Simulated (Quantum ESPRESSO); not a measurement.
Crystal: BiTe3.

```
CELL_PARAMETERS angstrom
2.15840 1.24615 8.29153
-2.15840 1.24615 8.29153
0.00000 -2.49230 8.29153
ATOMIC_POSITIONS crystal
Bi 0.60743 0.60743 0.60743
Te 0.19482 0.19482 0.19482
Te 0.02272 0.02272 0.02272
Te 0.77652 0.77652 0.77652
```

The cell comes from a database or a generator and needn't be the stable form of this composition.

- Program: Quantum ESPRESSO 7.5
- Task: Wannier functions
- Functional: PBE
- Potentials or basis: PseudoDojo 0.4.1 SR PBE standard
- Cutoff: 1088 eV
- Density cutoff: 4354 eV
- k mesh: 6 × 6 × 6
- Occupations: fermi-dirac, width 0.05 eV
- Spin: no spin polarisation
- Mixing beta: 0.5
- Most SCF iterations: 120
- SCF threshold: 8e-10 Ry
- k mesh for the Wannier functions: 4 × 4 × 4

Start: SCDM with an erfc weight, μ = 2.0 eV over the reference level, σ = 1.0 eV, one function for each orbital of the shells Bi sp, Te sp; the lowest 20 bands are left out. The reference level is the Fermi level, or the middle of the gap.

Task: With SCDM with an erfc weight, how many functions result, how localised are they, and how well do they interpolate the bands?

Result: 16 functions with spreads from 1.83 to 2.73 Å², 34.0 Å² in all; they miss the direct bands by 21 meV (root mean square).

Wannier functions:
| function | nearest atom | distance (Å) | spread (Å²) | on-site energy from the reference level (eV) |
| --- | --- | --- | --- | --- |
| 1 | 4 Te | 0.65 | 1.83 | -3.65 |
| 2 | 4 Te | 0.65 | 1.83 | -3.65 |
| 3 | 4 Te | 0.65 | 1.83 | -3.65 |
| 4 | 2 Te | 0.59 | 2.10 | -4.00 |
| 5 | 3 Te | 0.67 | 1.89 | -3.61 |
| 6 | 2 Te | 0.62 | 1.98 | -3.68 |
| 7 | 3 Te | 0.67 | 1.89 | -3.61 |
| 8 | 3 Te | 0.67 | 1.89 | -3.61 |
| 9 | 2 Te | 0.62 | 1.98 | -3.68 |
| 10 | 1 Bi | 0.65 | 2.56 | -2.78 |
| 11 | 2 Te | 0.62 | 1.98 | -3.68 |
| 12 | 1 Bi | 0.58 | 2.73 | -3.00 |
| 13 | 4 Te | 0.64 | 2.06 | -3.54 |
| 14 | 1 Bi | 0.65 | 2.56 | -2.78 |
| 15 | 3 Te | 0.53 | 2.22 | -3.71 |
| 16 | 1 Bi | 0.64 | 2.65 | -2.80 |

Parts of the spread (Å²): invariant 27.77, diagonal 0.036, off-diagonal 6.17, total 33.97. Against the direct bands the interpolation misses by 21 meV (root mean square) and 115 meV at most, for states up to 1 eV over the reference level.

Caveat: spin-orbit coupling is left out, which moves the levels of the heavy elements.

Timing: the Quantum ESPRESSO run behind this (4 atoms in its input) needed 17 min of wall time on 4 MPI ranks of Intel Xeon 6975P-C (Granite Rapids). The host was shared with other jobs, which can slow a run.
